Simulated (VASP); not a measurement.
A calculation with VASP 6.6.1 of GdRh (native input, structure from a POSCAR):

The input INCAR:

```
ALGO     = Normal         # electronic algorithm
EDIFF    = 1E-6           # SCF threshold, eV
ENCUT    = 520            # plane-wave cutoff, eV
GGA      = PE             # functional
ISIF     = 2              # what is computed and relaxed
ISMEAR   = 0              # smearing method
ISPIN    = 2              # spin polarisation
LASPH    = T              # aspherical terms in the spheres
LCHARG   = F              # write CHGCAR
LMAXMIX  = 6              # l up to which the mixer works
LORBIT   = 11             # projections on sites
LREAL    = F              # projectors in reciprocal space
LWAVE    = F              # write WAVECAR
MAGMOM   = 7 0.6          # initial moments
NBANDS   = 28             # bands
NELM     = 100            # most SCF steps
PREC     = Accurate       # precision mode
SIGMA    = 0.1            # smearing width, eV
```

KPOINTS

```
k-points
0
Gamma
  8 8 8
```

File POSCAR:

```
GdRh
1.0
    3.4350000000      0.0000000000      0.0000000000
    0.0000000000      3.4350000000      0.0000000000
    0.0000000000      0.0000000000      3.4350000000
Gd Rh
1 1
Cartesian
    0.0000000000      0.0000000000      0.0000000000
    1.7175000000      1.7175000000      1.7175000000
```

Potentials or basis: VASP PAW PBE potentials, release 64 (Gd, Rh_pv).

Command:

```console
$ cat potpaw_PBE.64/Gd/POTCAR potpaw_PBE.64/Rh_pv/POTCAR > POTCAR
$ mpirun -np 1 vasp_std > vasp.out
```

Write the same calculation in another form: ASE script, structure from a POSCAR.

As run:

File run.py:

```python
from ase.calculators.vasp import Vasp
from ase.dft.bandgap import bandgap
from ase.io import read

atoms = read('POSCAR')
atoms.set_initial_magnetic_moments([7.0, 0.6])
calc = Vasp(
    directory='calc',
    xc='pbe',
    pp='PBE',
    setups='materialsproject',
    prec='Accurate',
    encut=520,
    ediff=1e-06,
    ismear=0,
    sigma=0.1,
    lreal=False,
    lasph=True,
    nelm=100,
    algo='Normal',
    isif=2,
    lwave=False,
    lcharg=False,
    ispin=2,
    lorbit=11,
    lmaxmix=6,
    kpts=[8, 8, 8],
    gamma=True,
    nbands=28,
)
atoms.calc = calc

print('energy (eV):', atoms.get_potential_energy())
print('free energy (eV):', atoms.get_potential_energy(force_consistent=True))
print('forces (eV/A):')
print(atoms.get_forces())
print('stress (eV/A^3, Voigt):', atoms.get_stress())
print('Fermi level (eV):', calc.get_fermi_level())
print('moment (muB):', atoms.get_magnetic_moment())
print('site moments (muB):', atoms.get_magnetic_moments())
gap, top, bottom = bandgap(calc)
print('band gap (eV):', gap, 'from (spin, k, band)', top, 'to', bottom)
```

File POSCAR:

```
GdRh
1.0
    3.4350000000      0.0000000000      0.0000000000
    0.0000000000      3.4350000000      0.0000000000
    0.0000000000      0.0000000000      3.4350000000
Gd Rh
1 1
Direct
    0.0000000000      0.0000000000      0.0000000000
    0.5000000000      0.5000000000      0.5000000000
```

Potentials or basis: VASP PAW PBE potentials, release 64 (Gd, Rh_pv).

The run is started by

```bash
$ python run.py
```

Both were run:

|  | native input, structure from a POSCAR | ASE script, structure from a POSCAR |
| --- | --- | --- |
| Pressure | 2.8 GPa | 2.8 GPa |
| Band gap on the k mesh | none (metal or under the smearing width) | none (metal or under the smearing width) |
| Net moment | 6.99 μB per cell | 6.99 μB per cell |
| Site moments | Gd +6.81; Rh -0.13 μB | Gd +6.81; Rh -0.13 μB |
| Valence electrons inside the program's atomic spheres | Gd 15.27; Rh 13.85 | Gd 15.27; Rh 13.85 |

Keys that steer only the numerical path or the files written may differ.

Caveat: spin-orbit coupling is left out, which moves the levels of the heavy elements; without U or exact exchange the f levels are misplaced, which can shift volumes.

Time and hardware: of two timed runs behind this (PBE single point; inputs of 2 atoms), the shorter took 2.4 min of wall time and the longer 2.5 min, on one MPI rank of Intel Xeon Platinum 8259CL (Skylake/Cascade Lake). The hosts were shared with other jobs, which can slow a run.
